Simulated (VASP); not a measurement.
The system is LuAs.

```
Lu As
1.0
     0.00000    2.83819    2.83819
     2.83819    0.00000    2.83819
     2.83819    2.83819    0.00000
Lu As
1 1
Direct
  0.50000 0.50000 0.50000
  0.00000 0.00000 0.00000
```

The cell is a database's computed one.

Base run:

- Program: VASP 6.6.1
- Functional: r2SCAN
- Potentials or basis: VASP PAW PBE potentials, release 64 (Lu, As)
- Cutoff: 520 eV
- k mesh: 8 × 8 × 8
- Occupations: fermi-dirac, width 0.05 eV
- Spin: no spin polarisation

Its results: pressure 0.5 GPa.

Problem. The run is repeated on the same cell with these changes: functional from r2SCAN to PBE; occupations from fermi-dirac, width 0.05 eV to gaussian, width 0.016 eV. What comes out?

Solution. Pressure 1.3 GPa.

Caveats: the PAW data sets were made with another functional, which shifts forces and pressure a little (some runs).

Of two timed runs behind this (inputs of 2 atoms), the shorter took 16 s of wall time and the longer 7 min, on one MPI rank of Intel Xeon 6975P-C (Granite Rapids) or Intel Xeon Platinum 8488C (Sapphire Rapids). The hosts were shared with other jobs.
